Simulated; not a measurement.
# TiAs (P6_3/mmc): notebook

One crystal, TiAs, is run at these levels: BLYP, r2SCAN; tasks: relaxation of cell and atoms.

Program: an electronic-structure code. These are calculated values, not measurements. Logs are shortened: lines on timing, memory, paths and dates and some standing lists are left out, and cuts for length are marked.

## Step 1: The crystal as given

Symmetry: P6_3/mmc, No. 194, hexagonal system. The conventional cell has a = 3.680 Å, b = 3.680 Å, c = 6.024 Å, α = 90.00°, β = 90.00°, γ = 120.00°. Around As (site symmetry -6m2) lie 6 Ti at 2.60 Å. Ti (site symmetry -3m) is surrounded by 6 As at 2.60 Å.

The cell is a database's computed one.

## Step 2: Relaxation of cell and atoms, BLYP

The input, input.yaml:

```yaml
crystal:
  lattice:
    - [3.6801875022, 0.0, 0.0]
    - [-1.8400937511, 3.1871358676, 0.0]
    - [0.0, 0.0, 6.02366704]
  atoms:
    - { symbol: As, position: [0.3333333333, 0.6666666667, 0.25] }
    - { symbol: As, position: [0.6666666667, 0.3333333333, 0.75] }
    - { symbol: Ti, position: [0.0, 0.0, 0.0] }
    - { symbol: Ti, position: [0.0, 0.0, 0.5] }
hamiltonian:
  xc: blyp
  pseudopotentials: { kind: paw }
kpoints:
  mp_grid: { grid: [8, 8, 5] }
scf:
  occupations: { method: fermi_dirac, width: 0.05 }
output:
  forces: true
  stress: true
  eigenvalues: true
relax:
  f_tol: 0.01
  max_steps: 40
  cell: { stress_tol: 0.05 }
```

Potentials or basis: built-in PAW.

Command:

```sh
$ dft run input.yaml --threads 2 --pin off --max-ram 5632MiB --backend cpu --events-out ev --progress --plain --runs-dir out
```

Output:

```text
Warning: RAYON_NUM_THREADS=2 ignored (pool sized by the plan → 2); use --threads N
Engine: dft, x86_64-unknown-linux-gnu
Pseudopotentials: kind: paw
Pseudopotential: As, paw, valence charge 15, recommended cutoff 420 eV (normal), As.paw
Pseudopotential: Ti, paw, valence charge 12, recommended cutoff 420 eV (normal), Ti.paw
Functional definition: BLYP
  parameter beta = 0.0042
  parameter a = 0.04918
  parameter b = 0.132
  parameter c = 0.2533
  parameter d = 0.349
  exchange = b88_x(beta = beta)
  correlation = lyp_c(a = a, b = b, c = c, d = d)
Crystal: 4 atoms, lattice volume = 70.653 Å³
Basis set: ecut = 420 eV, 1389 PW (Γ), exchange–correlation on 50×50×90 points (8 copies of the dense FFT grid, shifted against one another)
Bands: 33, of which v1, the nominal top of the filled ones, is band 27 counted from 1 (26 counted from 0)
Symmetry: 24 space group operations
Space group: P63/mmc (ITA 194), of the structure as read, at distance tolerance 4.1e-5 Å
k-points: 30 of 320
Non-local potential: As, projectors of the file, l = 0: 2, l = 1: 2, l = 2: 3, l = 3: 1
Non-local potential: Ti, projectors of the file, l = 0: 3, l = 1: 2, l = 2: 3, l = 3: 1
PAW form: soft (Blöchl's): semilocal exchange-correlation on the pseudo side does not see the compensation charge
PAW frozen core: As, regenerated for the run's functional, and the local potential with it (the file was generated under x = pbe(κ = 0.804, μ = 0.2195149727645171), c = pbe(β = 0.06672455060314922))
PAW frozen core: Ti, regenerated for the run's functional, and the local potential with it (the file was generated under x = pbe(κ = 0.804, μ = 0.2195149727645171), c = pbe(β = 0.06672455060314922))
PAW one-centre angular grid: As, 590 points (default); XC on 64 Gauss nodes
PAW one-centre angular grid: Ti, 590 points (default); XC on 64 Gauss nodes
Initial density: superposition of atomic densities (neutral atoms: chi_scale 0, normalization atom), corrected by the library's trained network
Initial wavefunctions: pseudopotential atomic-orbital guess
Functional: x = b88, c = lyp
SCF iter   1: F=—  HF=-14748.748334 eV  |F-HF|=—  |Δ(HF+E_count)|=         —  Δρ=1.18e-2  dr2=1.10e-1  ethr=1.77e-3  ⟨swp⟩=5.7  Hψ=3598  notcnv=0
preconditioner: auto → Kerker (q_TF=auto, 2.609 Å⁻¹)  [metal: Δε(μ)=0.017 eV  Ē_g=5.842 eV  σ=0.050 eV  W_gap=0.08  n_scr=22 (ndim 8)  ℏωp=18.7 eV  f_vac=0.000  D(μ)=4.74/eV (n_scr^D=42)]
SCF iter   2: F=—  HF=-14748.722273 eV  |F-HF|=—  |Δ(HF+E_count)|=   2.61e-2  Δρ=6.23e-3  dr2=3.45e-2  ethr=2.03e-4  ⟨swp⟩=2.0  Hψ=1441  notcnv=0
SCF iter   3: F=—  HF=-14748.712306 eV  |F-HF|=—  |Δ(HF+E_count)|=   9.97e-3  Δρ=1.86e-3  dr2=4.02e-3  ethr=6.39e-5  ⟨swp⟩=2.0  Hψ=1440  notcnv=0
SCF iter   4: F=—  HF=-14748.711534 eV  |F-HF|=—  |Δ(HF+E_count)|=   7.72e-4  Δρ=5.44e-4  dr2=2.83e-4  ethr=7.44e-6  ⟨swp⟩=2.0  Hψ=1744  notcnv=0
SCF iter   5: F=—  HF=-14748.711351 eV  |F-HF|=—  |Δ(HF+E_count)|=   1.84e-4  Δρ=3.52e-4  dr2=7.97e-5  ethr=5.25e-7  ⟨swp⟩=2.0  Hψ=1727  notcnv=0
SCF iter   6: F=—  HF=-14748.711392 eV  |F-HF|=—  |Δ(HF+E_count)|=   4.11e-5  Δρ=8.91e-5  dr2=7.93e-6  ethr=1.48e-7  ⟨swp⟩=2.1  Hψ=1352  notcnv=0
SCF iter   7: F=—  HF=-14748.711395 eV  |F-HF|=—  |Δ(HF+E_count)|=   3.62e-6  Δρ=1.41e-5  dr2=1.56e-7  ethr=1.47e-8  ⟨swp⟩=2.0  Hψ=1256  notcnv=0
SCF iter   8: F=-14748.711395 eV  HF=-14748.711395 eV  |F-HF|=3.29e-9  |Δ(HF+E_count)|=   1.54e-7  Δρ=4.94e-6  dr2=1.76e-8  ethr=1.85e-10  ⟨swp⟩=4.0  Hψ=3040  notcnv=0
SCF 1 converged in 8 iterations: F = -14748.711395 eV  dr2 = 1.76e-8
[... 55 lines left out ...]
SCF converged after 6 iterations
Free energy (F): -14748.793720 eV
Harris-Foulkes:  -14748.793720 eV  (|F-HF|=9.09e-12)
Internal energy: -14748.757137 eV  (E = F + TS)
E sigma→0 (E₀):  -14748.775428 eV
Entropy (-TS):   -0.036583 eV (-9.146 meV/atom)
Fermi energy:    12.883486 eV
--- Per-component energies (eV) ---
  E_band       = -727.771101
  E_kinetic    = 753.656235
  E_local      = -4899.598917  (includes V_loc(G=0)·N_el)
  E_nonlocal   = -1328.665854
  E_hartree    = 2509.603899
  E_xc         = -348.583802
  E_vxc        = -395.771349  (∫ρ·V_xc dr)
  E_paw        = -5807.717562  (= ΣΔE_a)
  E_vpaw       = 123.401033  (= ΣTr[D̂ρ^β])
  E_aug_tail   = 0.000245  (compensation charges beyond the density's cutoff)
  E_ewald      = -5627.876488
  E_core_change = 0.425108  (= ΣΔE_core)
  E_smearing   = -0.036583  (= −TS)
  E_closure    = 0.000000  (closes the sum)
  Σ components = -14748.793720   (vs F -14748.793720, Δ=0.00e0)
--- Forces (eV/Å), atoms counted from 1 ---
  atom   1  As    -0.00000000     0.00000000    -0.00000000
  atom   2  As    -0.00000000    -0.00000000     0.00000000
  atom   3  Ti    -0.00000000    -0.00000000     0.00000000
  atom   4  Ti    -0.00000000    -0.00000000     0.00000000
  max |Σ_I F_I| component: 4.63e-18 eV/Å
--- Stress (GPa, compression-positive) ---
        0.039385       0.000000       0.000000
        0.000000       0.039385       0.000000
        0.000000       0.000000       0.033006
  P = ⅓ Tr σ = 0.0373 GPa (0.373 kbar)
--- Band table (eV; the first three rows and the last of 30) ---
  k-point 0: bands = ["-44.5282", "-44.5048", "-22.4711", "-22.4711", "-22.4645", "-22.4645", "-22.4561", "-22.4561", "-22.4545", "-22.4535", "-22.4469", "-22.4469", "-20.9072", "-20.9072", "-20.8819", "-20.8819", "-20.8520", "-20.6170", "0.3354", "2.1879", "7.2708", "10.0464", "10.0464", "11.6245", "12.6690", "12.6690", "12.7720", "12.7720", "13.4405", "13.4405", "13.4898", "14.2008", "14.2008"]
  k-point 1: bands = ["-44.5260", "-44.5071", "-22.4709", "-22.4709", "-22.4661", "-22.4661", "-22.4543", "-22.4543", "-22.4543", "-22.4536", "-22.4473", "-22.4473", "-20.9048", "-20.9048", "-20.8843", "-20.8843", "-20.8300", "-20.6398", "0.4640", "1.9264", "7.7377", "10.1822", "10.1822", "11.3697", "12.0659", "12.0659", "12.7652", "12.7652", "13.2070", "13.6706", "13.6706", "14.6393", "14.6393"]
  k-point 2: bands = ["-44.5201", "-44.5129", "-22.4701", "-22.4701", "-22.4685", "-22.4685", "-22.4541", "-22.4538", "-22.4512", "-22.4512", "-22.4488", "-22.4488", "-20.8985", "-20.8985", "-20.8907", "-20.8907", "-20.7718", "-20.6992", "0.8312", "1.3709", "8.8841", "10.2855", "10.5831", "10.5831", "11.2277", "11.2277", "13.0318", "13.0318", "13.3863", "13.3941", "13.3941", "14.1380", "15.6981"]
  k-point 29: bands = ["-44.5168", "-44.5097", "-22.4739", "-22.4727", "-22.4687", "-22.4678", "-22.4512", "-22.4511", "-22.4494", "-22.4470", "-22.4459", "-22.4455", "-20.9431", "-20.9330", "-20.9253", "-20.9149", "-20.7526", "-20.6822", "2.2024", "2.2097", "8.2697", "8.4644", "9.2417", "9.7272", "10.2863", "10.2945", "13.0174", "13.1475", "13.5992", "13.9307", "14.0665", "14.2736", "14.4796"]
--- Relaxed structure (4 steps of the walk, 4 accepted, 1 SCFs on fresh bases) ---
  F+E_penalty+E_count = -14748.79371953 eV   max|allowed force component| = 2.804e-17 eV/Å   (the final SCF, on the basis selected at the relaxed cell)
  cell:  # Å, volume = 74.8461 Å³
    - [3.763064397370507, 0.0, 0.0]
    - [-1.8815321986852536, 3.2589093641996385, 0.0]
    - [0.0, 0.0, 6.103163845933867]
  atoms:
    - { symbol: As, position: [0.3333333333333333, 0.6666666666666667, 0.25000000000000006] }
    - { symbol: As, position: [0.6666666666666667, 0.3333333333333333, 0.7500000000000002] }
    - { symbol: Ti, position: [1.231763581966181e-34, -5.012081451304856e-35, -7.460300357012347e-35] }
    - { symbol: Ti, position: [1.134517000402678e-34, 6.994882904568314e-35, 0.5000000000000001] }
```

Run time: 9 s. Hardware: 2 threads of AMD EPYC 7R43 (Zen 3), shared host; peak memory 0.47 GiB.

What came out:

```yaml
Free_energy: -14748.7937 eV
Relaxed_volume: 18.71 Å³/atom
Relaxed_cell: a = 3.763 Å, b = 3.763 Å, c = 6.103 Å, α = 90.00°, β = 90.00°, γ = 120.00°
Space_group_after_relaxing_to_0.05_Å: P6_3/mmc (No. 194)
Energy_gained_by_relaxing: 20.6 meV/atom
Ionic_steps: 5
Pressure_after_relaxing: 0.0 GPa
Band_gap_on_the_k_mesh: none (metal or under the smearing width)
```

The path:
```csv
step,energy change (eV),largest force (eV/Å),volume (Å³)
1,0.0000,0.0000,70.65
2,-0.0710,0.0000,76.11
3,-0.0809,0.0000,74.96
4,-0.0810,0.0000,74.85
5,-0.0823,0.0000,74.85
```

Final structure:
```cif
data_structure
_symmetry_space_group_name_H-M 'P 1'
_symmetry_Int_Tables_number 1
_cell_length_a 3.7631
_cell_length_b 3.7631
_cell_length_c 6.1032
_cell_angle_alpha 90.000
_cell_angle_beta 90.000
_cell_angle_gamma 120.000
_cell_volume 74.85
loop_
_atom_site_label
_atom_site_type_symbol
_atom_site_fract_x
_atom_site_fract_y
_atom_site_fract_z
_atom_site_occupancy
As1 As 0.33333 0.66667 0.25000 1
As2 As 0.66667 0.33333 0.75000 1
Ti1 Ti 0.00000 0.00000 0.00000 1
Ti2 Ti 0.00000 0.00000 0.50000 1
```

Caveat: the plane-wave basis is chosen anew once the cell has moved, so the energies of steps on either side of that aren't comparable; the PAW data sets come from PBE, with cores solved anew for the run's functional, which leaves a small shift of forces and pressure.

## Step 3: Relaxation of cell and atoms, r2SCAN

input.yaml, as its differences from that of step 2:

```diff
@@ -11,3 +11,3 @@
 hamiltonian:
-  xc: blyp
+  xc: r2scan
   pseudopotentials: { kind: paw }
```

Potentials or basis: built-in PAW.

Command:

```sh
$ dft run input.yaml --threads 2 --pin off --max-ram 5632MiB --backend cpu --events-out ev --progress --plain --runs-dir out
```

Run time: 14 s. Hardware: 2 threads of AMD EPYC 7R43 (Zen 3), shared host; peak memory 0.6 GiB.

Results (log left out):

```yaml
Free_energy: -14742.1510 eV
Relaxed_volume: 17.62 Å³/atom
Relaxed_cell: a = 3.666 Å, b = 3.666 Å, c = 6.055 Å, α = 90.00°, β = 90.00°, γ = 120.00°
Space_group_after_relaxing_to_0.05_Å: P6_3/mmc (No. 194)
Energy_gained_by_relaxing: 0.2 meV/atom
Ionic_steps: 4
Pressure_after_relaxing: 0.0 GPa
Band_gap_on_the_k_mesh: none (metal or under the smearing width)
```

The path:
```csv
step,energy change (eV),largest force (eV/Å),volume (Å³)
1,0.0000,0.0000,70.65
2,-0.0008,0.0000,70.52
3,-0.0009,0.0000,70.49
4,-0.0008,0.0000,70.49
```

Final structure:
```
As Ti
1.0
     3.66640    0.00000    0.00000
    -1.83320    3.17520    0.00000
     0.00000    0.00000    6.05494
As Ti
2 2
Direct
  0.33333 0.66667 0.25000
  0.66667 0.33333 0.75000
  0.00000 0.00000 0.00000
  0.00000 0.00000 0.50000
```

Levels at points of the mesh, in eV from the Fermi level:
```csv
k point,band 23,band 24,band 25,band 26,band 27,band 28,band 29,band 30,band 31,band 32
"(0.00, 0.00, 0.00)",-3.16,-1.52,-0.18,-0.18,-0.13,-0.13,0.49,0.64,0.64,1.54
"(0.00, -0.50, 0.00)",-3.87,-3.42,-3.21,-1.71,-1.62,0.57,0.97,1.14,1.38,1.63
```

Caveat: the plane-wave basis is chosen anew once the cell has moved, so the energies of steps on either side of that aren't comparable; the PAW data sets come from PBE, with cores solved anew for the run's functional, which leaves a small shift of forces and pressure.
